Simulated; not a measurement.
**Ta$_{2}$H: what symmetry allows forces and stress to be**

```xyz
3
Lattice="1.7889 -2.3151 0.0076 1.7889 2.3151 0.0076 0.0209 0.0000 4.6788" Properties=species:S:1:pos:R:3 pbc="T T T"
Ta    0.7746    1.1697    1.2415
Ta    1.0351   -1.1454    3.4448
H     0.0000   -0.0243    0.0000
```

Theory: DFT PBE, scalar-relativistic, plane waves, PAW.

Settings: cutoff 420 eV, Γ-centred mesh 16×16×10 on the computed 3-atom cell, Gaussian smearing of 0.10 eV; no spin polarisation.

This distorted cell has space group C2, with 2 operations.

Question: Without a calculation: in which directions can each atom feel a force?

Answer: A force must be left unchanged by every operation that keeps its atom in place, so it lies in the space that those operations leave fixed. Atoms that the group maps onto each other feel forces of one size.
| atom | site symmetry | operations at the site | equivalent to atom | allowed force (Cartesian) |
| --- | --- | --- | --- | --- |
| Ta1 | 1 | 1 | 1 | any direction |
| Ta2 | 1 | 1 | 1 | any direction |
| H3 | 2 | 2 | 3 | along (0.00, 1.00, 0.00) |

That leaves 4 independent force components of 9, tied by 1 condition that the forces sum to zero, so 3 remain. A relaxation in this cell that keeps the symmetry moves the atoms in these directions alone.

Question: And the stress tensor?

Answer: It must be invariant under the point group, which leaves 4 independent components: yz, xy vanish.

Question: Do the computed values obey this?

Answer: Yes. Forces (eV/Å):
```
Ta1  1.723  0.052 -0.154
Ta2 -1.723  0.052  0.154
H3   0.000 -0.103  0.000
```

Stress (GPa, compression positive, xx yy zz yz xz xy): -1.13 6.10 12.58 0.00 -2.65 0.00. The program imposes the same operations on density, forces and stress, so this confirms the analysis and is no independent test of the calculation.

Spin–orbit coupling is left out, which can shift energies with elements as heavy as these.

Time and hardware: the PBE single point behind this (3 atoms in its input) took 63 s (wall time) on one thread (processor not recorded). Launch command: `dft run input.yaml --threads 1 --pin off --max-ram 1331MiB --backend cpu --events-out ev --progress --plain --runs-dir out`. The program was a development build.
